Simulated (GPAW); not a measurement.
The system is Rh.

```
CELL_PARAMETERS angstrom
0.00000 1.89785 1.89785
1.89785 0.00000 1.89785
1.89785 1.89785 0.00000
ATOMIC_POSITIONS crystal
Rh 0.00000 0.00000 0.00000
```

```yaml
Program: GPAW 26.7.0
Task: relaxation of cell and atoms
Functional: PBEsol
Dispersion: D4
Potentials_or_basis: PAW data sets generated in the run's folder for this functional
Cutoff: 600 eV
Basis: pw
k_mesh: 12 × 12 × 12
Occupations: fermi-dirac, width 0.05 eV
Spin: no spin polarisation
```

At the start: pressure -6.6 GPa; volume 13.67 Å³/atom.

**Question.** Where does the relaxation end?

**Answer.** Over 3 steps the energy falls by 6.5 meV/atom and the volume is 13.37 Å³/atom (-2.2 %); space group Fm-3m (No. 225, to 0.05 Å).

The path:
| step | energy change (eV) | largest force (eV/Å) | pressure (GPa) | volume (Å³) |
| --- | --- | --- | --- | --- |
| 1 | 0.0000 | 0.0000 | -6.58 | 13.67 |
| 2 | -0.0065 | 0.0000 | 0.47 | 13.35 |
| 3 | -0.0065 | 0.0000 | -0.02 | 13.37 |

Final structure:
```
CELL_PARAMETERS angstrom
0.00000 1.88367 1.88367
1.88367 0.00000 1.88367
1.88367 1.88367 0.00000
ATOMIC_POSITIONS crystal
Rh 0.00000 0.00000 0.00000
```

Caveat: the real-space grid changes only in steps as the cell moves; pairwise dispersion overbinds metals, which lowers pressure and volume.

Cost: the PBEsol+D4 cell relaxation behind this took 43 s of wall time on one thread of Intel Xeon Platinum 8488C (Sapphire Rapids). The host was shared with other jobs.
